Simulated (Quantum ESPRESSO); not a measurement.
# AgPd (R-3m) in Quantum ESPRESSO: band structure with r2SCAN

Aim: the band structure of AgPd with r2SCAN.

Program: Quantum ESPRESSO 7.5. These are calculated values, not measurements. Logs are shortened: lines on timing, memory, paths and dates and some standing lists are left out, and cuts for length are marked.

### Step 1. The crystal as given

The structure is trigonal, space group R-3m (No. 166). The conventional cell has a = 2.824 Å, b = 2.824 Å, c = 13.903 Å, α = 90.00°, β = 90.00°, γ = 120.00°. Ag (site symmetry -3m) has 6 Ag at 2.82 Å and 6 Pd at 2.83 Å as nearest neighbours. Pd (site symmetry -3m) has 6 Pd at 2.82 Å and 6 Ag at 2.83 Å as nearest neighbours.

The cell comes from a database or a generator and needn't be the stable form of this composition.

### Step 2. Band structure, r2SCAN

File pw.in:

```
&CONTROL
  calculation = 'scf'
  prefix = 'pwscf'
  outdir = './tmp'
  pseudo_dir = './pseudo'
  tprnfor = .true.
  tstress = .true.
  disk_io = 'low'
/
&SYSTEM
  ibrav = 0
  celldm(1) = 8
  nat = 2
  ntyp = 2
  ecutwfc = 70
  nbnd = 27
  input_dft = 'r2scan'
  occupations = 'smearing'
  smearing = 'fd'
  degauss = 0.00367493
  nosym = .true.
/
&ELECTRONS
  conv_thr = 1d-08
  electron_maxstep = 120
  mixing_beta = 0.5
/
ATOMIC_SPECIES
Ag   107.8682 Ag_ONCV_PBE-1.2.upf
Pd   106.4200 Pd_ONCV_PBE-1.2.upf
CELL_PARAMETERS alat
  0.3335231532814   0.1925596823248   1.0947077933477
 -0.3335231532814   0.1925596823248   1.0947077933477
  0.0000000000000  -0.3851193646496   1.0947077933477
ATOMIC_POSITIONS crystal
Ag     0.0000000000    0.0000000000    0.0000000000
Pd     0.5000000000    0.5000000000    0.5000000000
K_POINTS automatic
8 8 8 0 0 0
```

File bands.in:

```
&CONTROL
  calculation = 'bands'
  prefix = 'pwscf'
  outdir = './tmp'
  pseudo_dir = './pseudo'
  disk_io = 'low'
  verbosity = 'high'
/
&SYSTEM
  ibrav = 0
  celldm(1) = 8
  nat = 2
  ntyp = 2
  ecutwfc = 70
  nbnd = 27
  input_dft = 'r2scan'
  occupations = 'smearing'
  smearing = 'fd'
  degauss = 0.00367493
  nosym = .true.
/
&ELECTRONS
  conv_thr = 1d-08
  electron_maxstep = 120
  mixing_beta = 0.5
  diago_full_acc = .true.
  startingwfc = 'random'
/
ATOMIC_SPECIES
Ag   107.8682 Ag_ONCV_PBE-1.2.upf
Pd   106.4200 Pd_ONCV_PBE-1.2.upf
CELL_PARAMETERS alat
  0.3335231532814   0.1925596823248   1.0947077933477
 -0.3335231532814   0.1925596823248   1.0947077933477
  0.0000000000000  -0.3851193646496   1.0947077933477
ATOMIC_POSITIONS crystal
Ag     0.0000000000    0.0000000000    0.0000000000
Pd     0.5000000000    0.5000000000    0.5000000000
K_POINTS crystal
60
 0.0000000000  0.0000000000  0.0000000000 1
 0.0625000000  0.0000000000  0.0000000000 1
 0.1250000000  0.0000000000  0.0000000000 1
 0.1875000000  0.0000000000  0.0000000000 1
 0.2500000000  0.0000000000  0.0000000000 1
 0.3125000000  0.0000000000  0.0000000000 1
 0.3750000000  0.0000000000  0.0000000000 1
 0.4375000000  0.0000000000  0.0000000000 1
 0.5000000000  0.0000000000  0.0000000000 1
 0.5000000000  0.0374587996 -0.0374587996 1
 0.5000000000  0.0749175992 -0.0749175992 1
 0.5000000000  0.1123763987 -0.1123763987 1
 0.5000000000  0.1498351983 -0.1498351983 1
 0.5000000000  0.1872939979 -0.1872939979 1
 0.8127060021  0.5000000000  0.1872939979 1
 0.7779608907  0.5000000000  0.2220391093 1
 0.7432157794  0.5000000000  0.2567842206 1
 0.7084706681  0.5000000000  0.2915293319 1
 0.6737255567  0.5000000000  0.3262744433 1
 0.6389804454  0.5000000000  0.3610195546 1
 0.6042353340  0.5000000000  0.3957646660 1
 0.5694902227  0.5000000000  0.4305097773 1
 0.5347451113  0.5000000000  0.4652548887 1
 0.5000000000  0.5000000000  0.5000000000 1
 0.3750000000  0.3750000000  0.3750000000 1
 0.2500000000  0.2500000000  0.2500000000 1
 0.1250000000  0.1250000000  0.1250000000 1
 0.0000000000  0.0000000000  0.0000000000 1
 0.0312406363  0.0000000000 -0.0312406363 1
 0.0624812725  0.0000000000 -0.0624812725 1
 0.0937219088  0.0000000000 -0.0937219088 1
 0.1249625451  0.0000000000 -0.1249625451 1
 0.1562031813  0.0000000000 -0.1562031813 1
 0.1874438176  0.0000000000 -0.1874438176 1
 0.2186844539  0.0000000000 -0.2186844539 1
 0.2499250901  0.0000000000 -0.2499250901 1
 0.2811657264  0.0000000000 -0.2811657264 1
 0.3124063627  0.0000000000 -0.3124063627 1
 0.3436469990  0.0000000000 -0.3436469990 1
 0.6563530010  0.3436469990  0.0000000000 1
 0.6250824008  0.3749175992  0.0000000000 1
 0.5938118006  0.4061881994  0.0000000000 1
 0.5625412004  0.4374587996  0.0000000000 1
 0.5312706002  0.4687293998  0.0000000000 1
 0.5000000000  0.5000000000  0.0000000000 1
 0.6563530010  0.6563530010  0.1872939979 1
 0.6407177009  0.6407177009  0.2185645981 1
 0.6250824008  0.6250824008  0.2498351983 1
 0.6094471007  0.6094471007  0.2811057985 1
 0.5938118006  0.5938118006  0.3123763987 1
 0.5781765005  0.5781765005  0.3436469990 1
 0.5625412004  0.5625412004  0.3749175992 1
 0.5469059003  0.5469059003  0.4061881994 1
 0.5312706002  0.5312706002  0.4374587996 1
 0.5156353001  0.5156353001  0.4687293998 1
 0.5000000000  0.5000000000  0.5000000000 1
 0.5000000000  0.0000000000  0.0000000000 1
 0.6042353340  0.1145489997  0.1145489997 1
 0.7084706681  0.2290979993  0.2290979993 1
 0.8127060021  0.3436469990  0.3436469990 1
```

Potentials or basis: SG15 PBE 1.2.

Started as:

```bash
> OMP_NUM_THREADS=1 pw.x -in pw.in > pw.out
> OMP_NUM_THREADS=1 pw.x -in bands.in > bands.out
```

pw.out:

```text
This program is part of the open-source Quantum ESPRESSO suite
     for quantum simulation of materials; please cite
         "P. Giannozzi et al., J. Phys.:Condens. Matter 21 395502 (2009);
         "P. Giannozzi et al., J. Phys.:Condens. Matter 29 465901 (2017);
         "P. Giannozzi et al., J. Chem. Phys. 152 154105 (2020);
     in publications or presentations arising from this work. More details at

     IMPORTANT: XC functional enforced from input :
     Exchange-correlation= R2SCAN
                           (   0   0   0   0   0 497 498)
     Any further DFT definition will be discarded
     Please, verify this is what you really want

     G-vector sticks info
     --------------------
     sticks:   dense  smooth     PW     G-vecs:    dense   smooth      PW
     Sum        1061    1061    351                17153    17153    3219

     Using Slab Decomposition

     bravais-lattice index     =            0
     lattice parameter (alat)  =       8.0000  a.u.
     unit-cell volume          =     215.9786 (a.u.)^3
     number of atoms/cell      =            2
     number of atomic types    =            2
     number of electrons       =        37.00
     number of Kohn-Sham states=           27
     kinetic-energy cutoff     =      70.0000  Ry
     charge density cutoff     =     280.0000  Ry
     scf convergence threshold =      1.0E-08
     mixing beta               =       0.5000
     number of iterations used =            8  plain     mixing
     Exchange-correlation= R2SCAN
                           (   0   0   0   0   0 497 498)

     celldm(1)=   8.000000  celldm(2)=   0.000000  celldm(3)=   0.000000
     celldm(4)=   0.000000  celldm(5)=   0.000000  celldm(6)=   0.000000

     crystal axes: (cart. coord. in units of alat)
               a(1) = (   0.333523   0.192560   1.094708 )
               a(2) = (  -0.333523   0.192560   1.094708 )
               a(3) = (   0.000000  -0.385119   1.094708 )

     reciprocal axes: (cart. coord. in units 2 pi/alat)
               b(1) = (  1.499146  0.865533  0.304495 )
               b(2) = ( -1.499146  0.865533  0.304495 )
               b(3) = (  0.000000 -1.731065  0.304495 )

     PseudoPot. # 1 for Ag read from file:
     Ag_ONCV_PBE-1.2.upf
     Pseudo is Norm-conserving, Zval = 19.0
     Generated using ONCVPSP code by D. R. Hamann
     Using radial grid of  602 points,  6 beta functions with:
                l(1) =   0
                l(2) =   0
                l(3) =   1
                l(4) =   1
                l(5) =   2
                l(6) =   2

     PseudoPot. # 2 for Pd read from file:
     Pd_ONCV_PBE-1.2.upf
     Pseudo is Norm-conserving, Zval = 18.0
     Generated using ONCVPSP code by D. R. Hamann
     Using radial grid of  602 points,  6 beta functions with:
                l(1) =   0
                l(2) =   0
                l(3) =   1
                l(4) =   1
                l(5) =   2
                l(6) =   2

     atomic species   valence    mass     pseudopotential
     Ag               19.00   107.86820     Ag( 1.00)
     Pd               18.00   106.42000     Pd( 1.00)

     No symmetry found

   Cartesian axes

     site n.     atom                  positions (alat units)
         1        Ag     tau(   1) = (   0.0000000   0.0000000   0.0000000  )
         2        Pd     tau(   2) = (   0.0000000   0.0000000   1.6420617  )

     number of k points=   260  Fermi-Dirac smearing, width (Ry)=  0.0037

     Number of k-points >= 100: set verbosity='high' to print them.

     Dense  grid:    17153 G-vectors     FFT dimensions: (  50,  50,  50)

     WARNING: libxc functional with ID  497 depends
      on external parameters: check the user_guide of
      QE if you need to modify them or to check their
      default values.

     WARNING: libxc functional with ID  498 depends
      on external parameters: check the user_guide of
      QE if you need to modify them or to check their
      default values.

     Initial potential from superposition of free atoms

     starting charge      36.9162, renormalised to      37.0000
     Starting wfcs are random

     Self-consistent Calculation

     iteration #  1     ecut=    70.00 Ry     beta= 0.50
     Davidson diagonalization with overlap
     ethr =  1.00E-02,  avg # of iterations =  8.0

     total energy              =    -540.92533158 Ry
     estimated scf accuracy    <      41.20656615 Ry

     iteration #  2     ecut=    70.00 Ry     beta= 0.50
     Davidson diagonalization with overlap
     ethr =  1.00E-02,  avg # of iterations =  1.0

     total energy              =    -540.86872631 Ry
     estimated scf accuracy    <      11.96795752 Ry

     iteration #  3     ecut=    70.00 Ry     beta= 0.50
     Davidson diagonalization with overlap
     ethr =  1.00E-02,  avg # of iterations =  1.2

     total energy              =    -540.65354698 Ry
     estimated scf accuracy    <      11.66232854 Ry

     iteration #  4     ecut=    70.00 Ry     beta= 0.50
     Davidson diagonalization with overlap
     ethr =  1.00E-02,  avg # of iterations =  1.0

     total energy              =    -541.07211476 Ry
     estimated scf accuracy    <       0.38712672 Ry

     iteration #  5     ecut=    70.00 Ry     beta= 0.50
     Davidson diagonalization with overlap
     ethr =  1.05E-03,  avg # of iterations =  1.1

     total energy              =    -541.06874240 Ry
     estimated scf accuracy    <       0.09377406 Ry

     iteration #  6     ecut=    70.00 Ry     beta= 0.50
     Davidson diagonalization with overlap
     ethr =  2.53E-04,  avg # of iterations =  1.4

     total energy              =    -541.07125230 Ry
     estimated scf accuracy    <       0.00184097 Ry

     iteration #  7     ecut=    70.00 Ry     beta= 0.50
     Davidson diagonalization with overlap
     ethr =  4.98E-06,  avg # of iterations =  5.1

     total energy              =    -541.07140819 Ry
     estimated scf accuracy    <       0.00121868 Ry

     iteration #  8     ecut=    70.00 Ry     beta= 0.50
     Davidson diagonalization with overlap
     ethr =  3.29E-06,  avg # of iterations =  1.0

     total energy              =    -541.07144382 Ry
     estimated scf accuracy    <       0.00002788 Ry

     iteration #  9     ecut=    70.00 Ry     beta= 0.50
     Davidson diagonalization with overlap
     ethr =  7.54E-08,  avg # of iterations =  2.0

     total energy              =    -541.07144556 Ry
     estimated scf accuracy    <       0.00001564 Ry

     iteration # 10     ecut=    70.00 Ry     beta= 0.50
     Davidson diagonalization with overlap
     ethr =  4.23E-08,  avg # of iterations =  1.0

     total energy              =    -541.07144571 Ry
     estimated scf accuracy    <       0.00000084 Ry

     iteration # 11     ecut=    70.00 Ry     beta= 0.50
     Davidson diagonalization with overlap
     ethr =  2.26E-09,  avg # of iterations =  1.0

     total energy              =    -541.07144575 Ry
     estimated scf accuracy    <       0.00000008 Ry

     iteration # 12     ecut=    70.00 Ry     beta= 0.50
     Davidson diagonalization with overlap
     ethr =  2.26E-10,  avg # of iterations =  1.0

     total energy              =    -541.07144575 Ry
     estimated scf accuracy    <       0.00000003 Ry

     iteration # 13     ecut=    70.00 Ry     beta= 0.50
     Davidson diagonalization with overlap
     ethr =  9.29E-11,  avg # of iterations =  1.0

     End of self-consistent calculation

     Number of k-points >= 100: set verbosity='high' to print the bands.

     the Fermi energy is    18.2455 ev

!    total energy              =    -541.07144575 Ry
     estimated scf accuracy    <          4.3E-09 Ry
     smearing contrib. (-TS)   =      -0.00091433 Ry
     internal energy E=F+TS    =    -541.07053142 Ry

     The total energy is F=E-TS. E is the sum of the following terms:
     one-electron contribution =    -189.27590374 Ry
     hartree contribution      =     115.62602680 Ry
     xc contribution           =     -52.14383980 Ry
     ewald contribution        =    -415.27681467 Ry

     convergence has been achieved in  13 iterations

     Forces acting on atoms (cartesian axes, Ry/au):

     atom    1 type  1   force =     0.00000000    0.00000001    0.00000356
     atom    2 type  2   force =    -0.00000000   -0.00000001   -0.00000356

     Total force =     0.000005     Total SCF correction =     0.000184
     SCF correction compared to forces is large: reduce conv_thr to get better values

     Computing stress (Cartesian axis) and pressure

          total   stress  (Ry/bohr**3)                   (kbar)     P=      -12.45
  -0.00005948   0.00000000  -0.00000000           -8.75        0.00       -0.00
   0.00000000  -0.00005948  -0.00000000            0.00       -8.75       -0.00
  -0.00000000  -0.00000000  -0.00013491           -0.00       -0.00      -19.85

=------------------------------------------------------------------------------=
   JOB DONE.
=------------------------------------------------------------------------------=
```

Run time: 40 min. Hardware: 1 thread of Arm Neoverse V2, shared host; peak memory 0.3 GiB.

Results:

* Free energy: -7361.6520 eV
* Pressure: -1.2 GPa
* Band gap on the k mesh: none (metal or under the smearing width)

Stress tensor (GPa, compression positive):
```
-0.87  0.00  0.00
 0.00 -0.87  0.00
 0.00  0.00 -1.98
```

Levels at the corners of the path, in eV from the Fermi level:
| point | band 16 | band 17 | band 18 | band 19 | band 20 | band 21 |
| --- | --- | --- | --- | --- | --- | --- |
| Γ | -1.95 | -1.95 | -0.55 | -0.55 | 0.87 | 5.88 |
| L | -2.16 | -1.34 | 0.17 | 2.47 | 3.27 | 8.00 |
| B1 | -1.87 | -1.59 | -0.70 | 5.21 | 5.83 | 6.36 |
| B | -1.87 | -1.59 | -0.70 | 5.21 | 5.83 | 6.36 |
| Z | -2.65 | -2.21 | -2.21 | -0.85 | -0.85 | 13.34 |
| Γ | -1.95 | -1.95 | -0.55 | -0.55 | 0.87 | 5.88 |
| X | -1.85 | -1.60 | -0.76 | 5.20 | 5.69 | 6.45 |
| Q | -1.85 | -1.60 | -0.76 | 5.20 | 5.69 | 6.45 |
| F | -0.69 | -0.38 | 0.18 | 0.86 | 3.13 | 5.94 |
| P1 | -0.91 | -0.86 | 0.15 | 1.84 | 2.45 | 5.99 |
| Z | -2.65 | -2.21 | -2.21 | -0.85 | -0.85 | 13.34 |
| L | -2.16 | -1.34 | 0.17 | 2.47 | 3.27 | 8.00 |
| P | -0.91 | -0.86 | 0.15 | 1.84 | 2.45 | 5.99 |

Caveat: the k mesh is coarse; the potentials were made for another functional, which shifts forces and pressure.
